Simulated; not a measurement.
## Field gradients of AlSeBr7 from run to run

Cell of run 1: a COD entry.

```cif
data_AlSeBr7
_symmetry_space_group_name_H-M 'Pc'
_symmetry_Int_Tables_number 7
_cell_length_a 6.7070
_cell_length_b 6.6390
_cell_length_c 14.2800
_cell_angle_alpha 90.000
_cell_angle_beta 101.210
_cell_angle_gamma 90.000
loop_
_atom_site_label
_atom_site_type_symbol
_atom_site_symmetry_multiplicity
_atom_site_Wyckoff_symbol
_atom_site_fract_x
_atom_site_fract_y
_atom_site_fract_z
Al Al 2 a 0.6997 0.9936 0.8347
Se Se 2 a 0.0000 0.5773 0.0000
Br5 Br 2 a 0.2585 0.3873 0.9615
Br7 Br 2 a 0.4872 0.8491 0.7086
Br9 Br 2 a 0.6719 0.3399 0.8259
Br11 Br 2 a 0.8782 0.3737 0.1055
Br13 Br 2 a 0.6214 0.8865 0.9763
Br15 Br 2 a 0.1892 0.8001 0.1057
Br17 Br 2 a 0.0292 0.8962 0.8319
```

One atom of each set is listed.

Relaxed positions (PBE, cell held):

Al (0.6990, 0.0009, 0.8368)
Se (0.9964, 0.5963, 0.9967)
Br5 (0.2616, 0.4014, 0.9550)
Br7 (0.4786, 0.8523, 0.7094)
Br9 (0.6655, 0.3473, 0.8278)
Br11 (0.8799, 0.3858, 0.1077)
Br13 (0.6304, 0.8801, 0.9807)
Br15 (0.1967, 0.8248, 0.1044)
Br17 (0.0273, 0.8929, 0.8316)

All runs are DFT with the program (plane waves and PAW, scalar-relativistic unless spin–orbit coupling is named, Γ-centred meshes, Fermi–Dirac smearing where given) in this cell.

Run 1: PBE, atoms as given; 420 eV, 4×4×2 k-points, smearing 0.02 eV.
Run 2: PBE, atoms relaxed; 420 eV, 4×4×2 k-points, smearing 0.02 eV.
Run 3: r2SCAN, at the relaxed atoms; 500 eV, 4×4×2 k-points, smearing 0.02 eV.

| run | Se V_zz (η) | Br7 V_zz (η) | Br11 V_zz (η) | Br15 V_zz (η) |
| --- | --- | --- | --- | --- |
| 1 | -18.86 (0.17) | 24.4 (0.52) | 78.1 (0.05) | 82.8 (0.01) |

The results of the other runs, out of order. V_zz in 10²¹ V/m²; 4 of the 9 sets of like atoms are followed.

```
result    Se V_zz (η)  Br7 V_zz (η)  Br11 V_zz (η)  Br15 V_zz (η)
     A  -18.75 (0.29)   24.9 (0.68)    80.5 (0.04)    89.7 (0.01)
     B  -17.13 (0.29)   25.4 (0.72)    77.9 (0.04)    86.6 (0.00)
```

(1) Which result belongs to which run?

## Answers

(1) A is run 3, B is run 2. Taken one at a time, the positions of the atoms (as given or relaxed) move the tensors on these sites by up to 5.28 (largest principal value of the change, on Se), the functional (r2SCAN with its higher cutoff) by 3.05 (Br15).

In runs 1, 3 the atoms aren't at the calculated equilibrium (largest force 1.0, 0.36 eV/Å).

Run times: 3 timed runs behind this (inputs of 18 atoms) took 1.9 to 7 min of wall time each, on one thread of Arm Neoverse V2. Launch command: `dft run input.yaml --threads 1 --pin off --max-ram 3072MiB --backend cpu --events-out ev --progress --plain --runs-dir out`. The hosts were shared with other jobs. The program was a development build.
